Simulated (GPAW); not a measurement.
Here is a GPAW 26.7.0 calculation.

run.py

```python
from ase.filters import FrechetCellFilter
from ase.io import read, write
from ase.optimize import BFGS
from gpaw import GPAW, PW

atoms = read('PtSe2.xyz')

calc = GPAW(mode=PW(600),
            xc='PBE',
            kpts={'size': (6, 6, 4), 'gamma': True},
            occupations={'name': 'fermi-dirac', 'width': 0.05},
            nbands=26,
            convergence={'density': 1e-05, 'forces': 0.0001},
            maxiter=150,
            txt='gpaw.txt')
atoms.calc = calc
opt = BFGS(FrechetCellFilter(atoms), trajectory='relax.traj', logfile='-')
done = opt.run(fmax=0.02, steps=60)
calc.write('gs.gpw')
write('result.traj', atoms)
print('Converged:', done)
print('Cell:', atoms.cell.cellpar().round(4))
print('Volume:', round(atoms.get_volume(), 4))
print(atoms.get_scaled_positions().round(5))
```

File PtSe2.xyz:

```xyz
3
Lattice="3.7240000000 0.0000000000 0.0000000000 -1.8620000000 3.2250786037 0.0000000000 0.0000000000 0.0000000000 5.0620000000" Properties=species:S:1:pos:R:3 pbc="T T T"
Pt     0.0000000000      0.0000000000      0.0000000000
Se     1.8620000002      1.0750262011      3.7965000000
Se    -0.0000000002      2.1500524026      1.2655000000
```

Potentials or basis: GPAW PAW data sets (gpaw-data 1.2.1), pw.

Command:

```bash
$ OMP_NUM_THREADS=1 python run.py
```

(1) What does it give for the space group after relaxing (to 0.05 Å)?

(2) Predict the band gap on the k mesh.

(3) What does it give for the relaxed volume?

(4) What does it give for the relaxed cell?

## Answers

(1) P-3m1 (No. 164).

(2) 1.13 eV, indirect (least direct gap 1.40 eV).

(3) 26.00 Å³/atom.

(4) a = 3.753 Å, b = 3.753 Å, c = 6.394 Å, α = 90.00°, β = 90.00°, γ = 120.00°.

Caveat: the real-space grid changes only in steps as the cell moves; the volume moved by over 15 % at a fixed basis, so the end points are rough; spin-orbit coupling is left out, which moves the levels of the heavy elements; this functional lacks dispersion, which binds the layers, so the pressure and a relaxed spacing across them are unreliable, and here the layers came unbound.

Timing: the PBE cell relaxation behind this (3 atoms in its input) took 3.1 min of wall time on one thread of AMD EPYC 9R45 (Zen 5). The host was shared with other jobs.
